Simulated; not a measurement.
The system is MnAu.

```xyz
2
Lattice="3.2078 0.0000 0.0000 0.0000 3.2078 0.0000 0.0000 0.0000 3.2078" Properties=species:S:1:pos:R:3 pbc="T T T"
Au    0.0000    0.0000    0.0000
Mn    1.6039    1.6039    1.6039
```

The cell comes from a database or a generator and needn't be the stable form of this composition.

Base run:

* Program: an electronic-structure code
* Functional: PBEsol
* Potentials or basis: all-electron LAPW, non-relativistic
* Cutoff: 252 eV
* Density cutoff: 1009 eV
* Basis error allowed: 0.001 eV/atom
* k mesh: 8 × 8 × 8
* Occupations: fermi-dirac, width 0.05 eV
* Spin: collinear spin, ferromagnetic start
* Starting moments: [0.0, 4.0] μB

Its results: pressure 8.2 GPa; net moment 3.92 μB per cell; site moments Au +0.03; Mn +3.85 μB.

Task: After a change of settings the same cell gave: pressure -11.7 GPa; net moment 3.96 μB per cell; site moments Au +0.07; Mn +3.83 μB. Which change was it?
A. potentials or basis from all-electron LAPW, non-relativistic to all-electron LAPW, scalar-relativistic; hubbard terms from none to Au d U = 6 eV, Mn d U = 6 eV
B. functional from PBEsol to LDA; potentials or basis from all-electron LAPW, non-relativistic to all-electron LAPW, scalar-relativistic
C. potentials or basis from all-electron LAPW, non-relativistic to all-electron LAPW, inner shells corrected to Dirac's equation
D. potentials or basis from all-electron LAPW, non-relativistic to all-electron PAW datasets made for the crystal

Result: B.

Caveats: relativity is left out, which matters for the heavier elements (some runs).

Not every run made on this cell is shown here.

Time and hardware: 9 timed runs behind this (inputs of 2 atoms) took 15 to 24 s of wall time each (median 21 s), on 2 threads of AMD EPYC 7R13 (Zen 3) or Arm Neoverse V1. For example: LDA band structure, 19 s; PBEsol band structure (3 runs), 15 to 23 s each. Launch command: `dft run input.yaml --threads 2 --pin off --max-ram 6144MiB --backend cpu --events-out ev --progress --plain --runs-dir out`. The times give a sense of scale, and aren't a controlled comparison. The hosts were shared, and the program was a development build.
